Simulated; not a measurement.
# NiSe (Sederholmite) (P6_3/mmc): notebook

One crystal, NiSe (Sederholmite), is run at these levels: BLYP+D3(BJ), BLYP+D4, PBE; tasks: relaxation of cell and atoms, single point.

All numbers are computed with an electronic-structure code; they aren't measurements. Logs are shortened: lines on timing, memory, paths and dates and some standing lists are left out, and cuts for length are marked.

## (1) The structure

Symmetry: P6_3/mmc, No. 194, hexagonal system. The conventional cell has a = 3.661 Å, b = 3.661 Å, c = 5.356 Å, α = 90.00°, β = 90.00°, γ = 120.00°. Se (site symmetry -6m2) has 6 Ni at 2.50 Å as nearest neighbours. Ni (site symmetry -3m) has 6 Se at 2.50 Å and 2 Ni at 2.68 Å as nearest neighbours.

## (2) Relaxation of cell and atoms, BLYP+D3(BJ), collinear spin, ferromagnetic start

input.yaml

```yaml
crystal:
  lattice:
    - [3.6613, 0.0, 0.0]
    - [-1.83065, 3.1707788109, 0.0]
    - [0.0, 0.0, 5.3562]
  atoms:
    - { symbol: Se, position: [0.6666666667, 0.3333333333, 0.75] }
    - { symbol: Se, position: [0.3333333333, 0.6666666667, 0.25] }
    - { symbol: Ni, position: [0.0, 0.0, 0.5], spin: 1.0 }
    - { symbol: Ni, position: [0.0, 0.0, 0.0], spin: 1.0 }
hamiltonian:
  xc: blyp
  pseudopotentials: { kind: paw }
  dispersion: d3bj
magnetization:
  spin_polarized: true
kpoints:
  mp_grid: { grid: [8, 8, 5] }
scf:
  occupations: { method: fermi_dirac, width: 0.05 }
output:
  forces: true
  stress: true
  write_density: true
  write_potential: true
  elf: true
  volumetric_format: npy
relax:
  f_tol: 0.01
  max_steps: 40
  cell: { stress_tol: 0.05 }
```

Potentials or basis: built-in PAW.

Command:

```bash
$ dft run input.yaml --threads 2 --pin off --max-ram 5632MiB --backend cpu --events-out ev --progress --plain --runs-dir out
```

What it wrote:

```text
Warning: RAYON_NUM_THREADS=2 ignored (pool sized by the plan → 2); use --threads N
Engine: dft, x86_64-unknown-linux-gnu
Pseudopotentials: kind: paw
Pseudopotential: Se, paw, valence charge 16, recommended cutoff 420 eV (normal), Se.paw
Pseudopotential: Ni, paw, valence charge 18, recommended cutoff 420 eV (normal), Ni.paw
Functional definition: BLYP
  parameter beta = 0.0042
  parameter a = 0.04918
  parameter b = 0.132
  parameter c = 0.2533
  parameter d = 0.349
  exchange = b88_x(beta = beta)
  correlation = lyp_c(a = a, b = b, c = c, d = d)
Crystal: 4 atoms, lattice volume = 62.181 Å³
Basis set: ecut = 420 eV, 1193 PW (Γ), exchange–correlation on 50×50×72 points (8 copies of the dense FFT grid, shifted against one another)
Bands: 42, of which v1, the nominal top of the filled ones, is band 34 counted from 1 (33 counted from 0)
Symmetry: 24 space group operations
Space group: P63/mmc (ITA 194), of the structure as read, at distance tolerance 4.0e-5 Å
Magnetic group: BNS 194.263 (UNI 1493), of the structure as read, at distance tolerance 4.0e-5 Å
k-points: 30 of 320
Non-local potential: Se, projectors of the file, l = 0: 2, l = 1: 2, l = 2: 3, l = 3: 1
Non-local potential: Ni, projectors of the file, l = 0: 3, l = 1: 2, l = 2: 3, l = 3: 1
PAW form: soft (Blöchl's): semilocal exchange-correlation on the pseudo side does not see the compensation charge
PAW frozen core: Se, regenerated for the run's functional, and the local potential with it (the file was generated under x = pbe(κ = 0.804, μ = 0.2195149727645171), c = pbe(β = 0.06672455060314922))
PAW frozen core: Ni, regenerated for the run's functional, and the local potential with it (the file was generated under x = pbe(κ = 0.804, μ = 0.2195149727645171), c = pbe(β = 0.06672455060314922))
PAW one-centre angular grid: Se, 590 points (default); XC on 64 Gauss nodes
PAW one-centre angular grid: Ni, 590 points (default); XC on 64 Gauss nodes
Initial density: superposition of atomic densities (chi_scale 0.1, normalization cell)
Starting moments: Σ|m| = 2 μB on 2 of 4 sites
Initial wavefunctions: pseudopotential atomic-orbital guess
Functional: x = b88, c = lyp
iter 1 solved again at ethr=1.70e-3 eV; its pass at ethr=3.10e-3 eV (dr2=1.16e0 eV) is discarded
SCF iter   1: F=—  HF=-22657.035992 eV  |F-HF|=—  |Δ(HF+E_count)|=         —  Δρ=4.38e-2 (↑1.42e-2 ↓4.38e-2)  dr2=1.16e0  dr2_m=1.73e-1  M=1.552 μB ∫|m|=1.566 μB  β_m=0.30  ethr=1.70e-3  ⟨swp⟩=1.1  Hψ=11475  notcnv=0
Mixer restart at iter 1: flushing history
preconditioner: auto → Kerker (q_TF=auto, 2.769 Å⁻¹)  [metal: Δε(μ)=0.013 eV  Ē_g=9.127 eV  σ=0.050 eV  W_gap=0.06  n_scr=22 (ndim 8)  ℏωp=26.6 eV  f_vac=0.000  D(μ)=3.87/eV (n_scr^D=34)]
spin=Collinear: Kerker preconditioning applied to the charge; magnetization (m = ρ↑ − ρ↓) channel mixes plain (no charge-response kernel on spin).
SCF iter   2: F=—  HF=-22658.799766 eV  |F-HF|=—  |Δ(HF+E_count)|=    1.76e0  Δρ=3.84e-2 (↑1.01e-2 ↓3.84e-2)  dr2=8.75e-1  dr2_m=2.03e-1  M=1.391 μB ∫|m|=1.406 μB  β_m=0.62  ethr=1.70e-3  ⟨swp⟩=2.0  Hψ=3470  notcnv=0
SCF iter   3: F=—  HF=-22661.337926 eV  |F-HF|=—  |Δ(HF+E_count)|=    2.54e0  Δρ=3.47e-2 (↑1.10e-2 ↓3.47e-2)  dr2=6.92e-1  dr2_m=2.63e-1  M=0.780 μB ∫|m|=0.811 μB  β_m=0.82  ethr=1.29e-3  ⟨swp⟩=2.9  Hψ=4174  notcnv=0  defer=95
SCF iter   4: F=—  HF=-22661.500546 eV  |F-HF|=—  |Δ(HF+E_count)|=   1.63e-1  Δρ=2.74e-2 (↑2.74e-2 ↓7.75e-3)  dr2=1.78e-1  dr2_m=1.29e-1  M=0.524 μB ∫|m|=0.556 μB  β_m=0.91  ethr=1.02e-3  ⟨swp⟩=3.0  Hψ=4025  notcnv=0  defer=95
SCF iter   5: F=—  HF=-22661.510757 eV  |F-HF|=—  |Δ(HF+E_count)|=         —  Δρ=1.78e-2 (↑1.78e-2 ↓8.48e-3)  dr2=4.23e-2  dr2_m=9.63e-2  M=0.072 μB ∫|m|=0.100 μB  β_m=0.91  ethr=2.62e-4  ⟨swp⟩=2.9  Hψ=5397  notcnv=0  defer=95
[... 53 lines left out ...]
SCF iter   4: F=—  HF=-22661.500566 eV  |F-HF|=—  |Δ(HF+E_count)|=   2.73e-8  Δρ=9.82e-7 (↑9.72e-7 ↓9.82e-7)  dr2=1.19e-9  dr2_m=1.16e-12  M=-0.000 μB ∫|m|=0.000 μB  β_m=0.56  ethr=8.38e-12  ⟨swp⟩=2.0  Hψ=4151  notcnv=0
SCF iter   5: F=—  HF=-22661.500566 eV  |F-HF|=—  |Δ(HF+E_count)|=   1.04e-8  Δρ=9.16e-7 (↑8.68e-7 ↓9.16e-7)  dr2=1.69e-9  dr2_m=3.52e-13  M=-0.000 μB ∫|m|=0.000 μB  β_m=0.56  ethr=1.76e-12  ⟨swp⟩=2.0  Hψ=3452  notcnv=0
SCF iter   6: F=—  HF=-22661.500566 eV  |F-HF|=—  |Δ(HF+E_count)|=   3.88e-9  Δρ=3.67e-7 (↑3.50e-7 ↓3.67e-7)  dr2=2.91e-10  dr2_m=4.40e-14  M=-0.000 μB ∫|m|=0.000 μB  β_m=0.78  ethr=1.76e-12  ⟨swp⟩=2.0  Hψ=3376  notcnv=0
SCF iter   7: F=—  HF=-22661.500566 eV  |F-HF|=—  |Δ(HF+E_count)|=   1.56e-9  Δρ=5.00e-8 (↑4.43e-8 ↓5.00e-8)  dr2=3.52e-12  dr2_m=6.29e-15  M=0.000 μB ∫|m|=0.000 μB  β_m=0.81  ethr=1.00e-12  ⟨swp⟩=2.0  Hψ=4314  notcnv=0
SCF iter   8: F=-22661.500566 eV  HF=-22661.500566 eV  |F-HF|=7.28e-12  |Δ(HF+E_count)|=    0.00e0  Δρ=4.96e-8 (↑4.79e-8 ↓4.96e-8)  dr2=4.93e-12  dr2_m=4.71e-16  M=0.000 μB ∫|m|=0.000 μB  ethr=1.00e-12  ⟨swp⟩=4.0  Hψ=9604  notcnv=0
the starting moments were not kept: the SCF closed with an absolute magnetisation of 2.4e-8 μB, where they sum to 2 μB in size (2 sites). That is at most 0.1 of that sum. Measured as dr2_m measures the in/out step, that magnetisation stands 6.6e-16 eV from none, at or under the dr2_threshold of 4.0e-11 eV: it is no larger than a step whose dr2_m would equal this threshold.
SCF 4 converged in 8 iterations: F = -22661.500566 eV  dr2 = 4.93e-12
relax step   4: F+E_penalty+E_count = -22661.50056567 eV  Δ(F+E_penalty+E_count) = +1.665e-4 eV  max|allowed force component| = 2.891e-17 eV/Å  Δτ_max = 0.0000 Å  P = +0.015 GPa  Ω = 61.441 Å³  stress off target by 2.68e-2 GPa  SCF on the basis re-selected at this cell (its energy is not comparable with the rows above)  (8 SCF iters)
basis re-selected at this cell: Δ(F+E_penalty+E_count) = +1.665e-4 eV, ΔP = +0.000 GPa vs the last step (what re-selecting the basis moved, of the pressure what is left beyond the Pulay correction that the steps carried, after the strain that the cell walked since its last selection, with what the two solves' SCF thresholds leave and, on support functions, any second-order correction that the steps lacked; it is no measure of the basis error at this ecutwfc). This SCF's stress stands 2.68e-2 GPa from its target on what of the cell is left free (relax.cell.stress_tol is 5.00e-2 GPa) and its largest allowed force component is 2.89e-17 eV/Å (relax.f_tol is 1.00e-2 eV/Å): within both
SCF converged after 8 iterations
Magnetization: 0.0000 μB (34.0000 up, 34.0000 down)
Absolute magnetization: 0.0000 μB (∫|ρ↑−ρ↓|, with the PAW one-centre terms)
Spin contamination: 0.0000 ħ² per cell (⟨S²⟩ above its minimum at these occupations)
Per-site moments (μB) at R_I (Å): [(4.171085789312422e-10, 1.028463222998966), (4.1710872551074456e-10, 1.028463222998966), (1.0194876519603886e-8, 1.028463222998966), (1.0194876390968162e-8, 1.028463222998966)]
Free energy (F): -22661.500566 eV
Harris-Foulkes:  -22661.500566 eV  (|F-HF|=7.28e-12)
Internal energy: -22661.480772 eV  (E = F + TS)
E sigma→0 (E₀):  -22661.490669 eV
Entropy (-TS):   -0.019794 eV (-4.949 meV/atom)
Fermi energy:    14.724124 eV
--- Per-component energies (eV) ---
  E_band       = -1279.259821
  E_kinetic    = 810.258276
  E_local      = -12087.688168  (includes V_loc(G=0)·N_el)
  E_nonlocal   = 81.546482
  E_hartree    = 5478.982774
  E_xc         = -372.565557
  E_vxc        = -406.386755  (∫ρ·V_xc dr)
  E_paw        = -7143.273028  (= ΣΔE_a)
  E_vpaw       = -634.954785  (= ΣTr[D̂ρ^β])
  E_aug_tail   = -0.000192  (compensation charges beyond the density's cutoff)
  E_ewald      = -9425.215748
  E_disp       = -4.055995  (pairwise vdW)
  E_core_change = 0.530385  (= ΣΔE_core)
  E_smearing   = -0.019794  (= −TS)
  E_closure    = 0.000000  (closes the sum)
  Σ components = -22661.500566   (vs F -22661.500566, Δ=0.00e0)
--- Forces (eV/Å), atoms counted from 1 ---
  atom   1  Se     0.00000000    -0.00000000     0.00000000
  atom   2  Se     0.00000000     0.00000000     0.00000000
  atom   3  Ni    -0.00000000     0.00000000     0.00000000
  atom   4  Ni     0.00000000    -0.00000000    -0.00000000
  max |Σ_I F_I| component: 4.63e-18 eV/Å
--- Stress (GPa, compression-positive) ---
        0.026782       0.000000      -0.000000
        0.000000       0.026782      -0.000000
       -0.000000      -0.000000      -0.007208
  P = ⅓ Tr σ = 0.0155 GPa (0.155 kbar)
--- Band table (eV; the first three rows and the last of 60) ---
  k-point 0 ↑: bands = ["-88.2631", "-88.2583", "-48.7986", "-48.7931", "-48.7931", "-48.7877", "-48.7877", "-48.7397", "-33.8214", "-33.8214", "-33.8211", "-33.8211", "-33.8173", "-33.8173", "-33.8145", "-33.8145", "-33.8109", "-33.8107", "-0.9821", "1.2818", "7.5361", "10.1993", "10.1993", "11.7617", "12.3841", "12.3841", "12.6478", "12.6478", "13.3793", "13.3793", "13.3942", "13.3942", "14.4442", "14.6835", "16.2316", "16.2316", "17.9525", "18.0965", "21.2685", "21.2685", "24.5545", "24.5545"]
  k-point 1 ↑: bands = ["-88.2626", "-88.2588", "-48.7930", "-48.7926", "-48.7926", "-48.7882", "-48.7882", "-48.7453", "-33.8214", "-33.8214", "-33.8212", "-33.8212", "-33.8170", "-33.8170", "-33.8148", "-33.8148", "-33.8109", "-33.8107", "-0.8278", "0.9574", "8.1125", "10.3290", "10.3290", "11.7908", "12.0718", "12.0718", "12.4563", "12.4563", "13.1387", "13.1387", "13.7942", "14.1381", "14.1700", "14.1700", "16.1098", "16.1098", "18.3379", "18.8568", "21.2601", "21.2601", "23.2826", "23.2826"]
  k-point 2 ↑: bands = ["-88.2615", "-88.2600", "-48.7913", "-48.7913", "-48.7896", "-48.7896", "-48.7783", "-48.7601", "-33.8214", "-33.8214", "-33.8213", "-33.8213", "-33.8163", "-33.8163", "-33.8154", "-33.8154", "-33.8109", "-33.8108", "-0.3845", "0.2734", "9.5126", "10.7091", "10.7091", "11.1300", "11.3111", "11.3111", "12.6520", "12.6520", "12.9091", "12.9091", "13.0668", "13.5116", "15.0420", "15.0420", "15.7191", "15.7191", "19.1727", "19.6107", "21.4374", "21.4374", "22.0833", "22.0833"]
  k-point 29 ↓: bands = ["-88.2614", "-88.2599", "-48.7924", "-48.7921", "-48.7907", "-48.7904", "-48.7781", "-48.7600", "-33.8210", "-33.8208", "-33.8206", "-33.8205", "-33.8167", "-33.8163", "-33.8162", "-33.8155", "-33.8100", "-33.8100", "0.9922", "1.0607", "8.1427", "8.5130", "9.0938", "9.6410", "11.0460", "11.0707", "12.6906", "12.8869", "12.9257", "13.0872", "13.2378", "13.3248", "13.4987", "13.7185", "15.8048", "16.1933", "19.6495", "20.6252", "20.9980", "21.7729", "23.1178", "23.9748"]
--- Relaxed structure (3 steps of the walk, 3 accepted, 1 SCFs on fresh bases) ---
  F+E_penalty+E_count = -22661.50056567 eV   max|allowed force component| = 2.891e-17 eV/Å   (the final SCF, on the basis selected at the relaxed cell)
  cell:  # Å, volume = 61.4407 Å³
    - [3.656072559689809, -9.492672834677687e-34, 1.1865841043347108e-34]
    - [-1.8280362798449046, 3.166251714770573, 1.7188348985141395e-34]
    - [1.7358811841732417e-34, 3.4717623683464834e-34, 5.307570952881363]
  atoms:
    - { symbol: Se, position: [0.6666666666666667, 0.3333333333333333, 0.7499999999999999] }
    - { symbol: Se, position: [0.33333333333333337, 0.6666666666666669, 0.25] }
    - { symbol: Ni, position: [5.025592728061932e-35, -5.400755689414775e-35, 0.5] }
    - { symbol: Ni, position: [1.8043089607832762e-35, -5.81597029486127e-35, -1.273477817551895e-35] }
```

It took 17 s on 2 threads of Intel Xeon 6975P-C (Granite Rapids), shared host; peak memory 0.51 GiB.

Results:

| Property | Result |
| --- | --- |
| Free energy | -22661.5006 eV |
| Relaxed volume | 15.36 Å³/atom |
| Relaxed cell | a = 3.656 Å, b = 3.656 Å, c = 5.308 Å, α = 90.00°, β = 90.00°, γ = 120.00° |
| Space group after relaxing (to 0.05 Å) | P6_3/mmc (No. 194) |
| Energy gained by relaxing | 1.0 meV/atom |
| Ionic steps | 4 |
| Pressure after relaxing | 0.0 GPa |
| Band gap on the k mesh | none (metal or under the smearing width) |
| Net moment | 0.00 μB per cell |
| Absolute moment | 0.00 μB per cell |

The path:
```csv
step,energy change (eV),largest force (eV/Å),volume (Å³)
1,0.0000,0.0000,62.18
2,-0.0038,0.0000,61.60
3,-0.0041,0.0000,61.44
4,-0.0039,0.0000,61.44
```

Final structure:
```yaml
crystal:
  lattice:
    - [3.65607, 0.00000, 0.00000]
    - [-1.82804, 3.16625, 0.00000]
    - [0.00000, 0.00000, 5.30757]
  atoms:
    - { symbol: Se, position: [0.66667, 0.33333, 0.75000] }
    - { symbol: Se, position: [0.33333, 0.66667, 0.25000] }
    - { symbol: Ni, position: [0.00000, 0.00000, 0.50000] }
    - { symbol: Ni, position: [0.00000, 0.00000, 0.00000] }
```

Levels at points of the mesh, in eV from the Fermi level:
Spin up:
```tsv
k point	band 30	band 31	band 32	band 33	band 34	band 35	band 36	band 37	band 38	band 39
(0.00, 0.00, 0.00)	-1.34	-1.33	-1.33	-0.28	-0.04	1.51	1.51	3.23	3.37	6.54
(0.00, -0.50, 0.00)	-1.67	-1.53	-1.33	-1.29	-0.91	0.61	1.75	4.41	4.58	4.94
```
Spin down:
| k point | band 32 | band 33 | band 34 | band 35 | band 36 | band 37 |
| --- | --- | --- | --- | --- | --- | --- |
| (0.00, 0.00, 0.00) | -1.33 | -0.28 | -0.04 | 1.51 | 1.51 | 3.23 |
| (0.00, -0.50, 0.00) | -1.33 | -1.29 | -0.91 | 0.61 | 1.75 | 4.41 |

Caveat: the plane-wave basis is chosen anew once the cell has moved, so the energies of steps on either side of that aren't comparable; pairwise dispersion overbinds metals, which lowers pressure and volume; the PAW data sets come from PBE, with cores solved anew for the run's functional, which leaves a small shift of forces and pressure; the starting moments weren't kept. With open d or f shells a metallic result of BLYP can be an artefact of self-interaction; +U or a hybrid may open a gap.

## (3) Relaxation of cell and atoms, BLYP+D4, collinear spin, ferromagnetic start

Edit input.yaml of step 2 so:

```diff
@@ -13,3 +13,3 @@
   pseudopotentials: { kind: paw }
-  dispersion: d3bj
+  dispersion: d4
 magnetization:
@@ -23,6 +23,2 @@
   stress: true
-  write_density: true
-  write_potential: true
-  elf: true
-  volumetric_format: npy
 relax:
```

Potentials or basis: built-in PAW.

Command:

```bash
$ dft run input.yaml --threads 2 --pin off --max-ram 5632MiB --backend cpu --events-out ev --progress --plain --runs-dir out
```

Wall time 17 s (2 threads of Intel Xeon 6975P-C (Granite Rapids), shared host); peak memory 0.48 GiB.

It converged, with:

| Property | Result |
| --- | --- |
| Free energy | -22661.1380 eV |
| Relaxed volume | 15.51 Å³/atom |
| Relaxed cell | a = 3.668 Å, b = 3.668 Å, c = 5.324 Å, α = 90.00°, β = 90.00°, γ = 120.00° |
| Space group after relaxing (to 0.05 Å) | P6_3/mmc (No. 194) |
| Energy gained by relaxing | 0.2 meV/atom |
| Ionic steps | 4 |
| Pressure after relaxing | 0.0 GPa |
| Net moment | 0.00 μB per cell |
| Absolute moment | 0.00 μB per cell |

The path:
```tsv
step	energy change (eV)	largest force (eV/Å)	volume (Å³)
1	0.0000	0.0000	62.18
2	-0.0008	0.0000	62.04
3	-0.0009	0.0000	62.02
4	-0.0009	0.0000	62.02
```

Final structure:
```
Se Ni
1.0
     3.66769    0.00000    0.00000
    -1.83384    3.17631    0.00000
     0.00000    0.00000    5.32415
Se Ni
2 2
Direct
  0.66667 0.33333 0.75000
  0.33333 0.66667 0.25000
  0.00000 0.00000 0.50000
  0.00000 0.00000 0.00000
```

Caveat: the plane-wave basis is chosen anew once the cell has moved, so the energies of steps on either side of that aren't comparable; the PAW data sets come from PBE, with cores solved anew for the run's functional, which leaves a small shift of forces and pressure; the starting moments weren't kept.

[end of part 1 of 2]
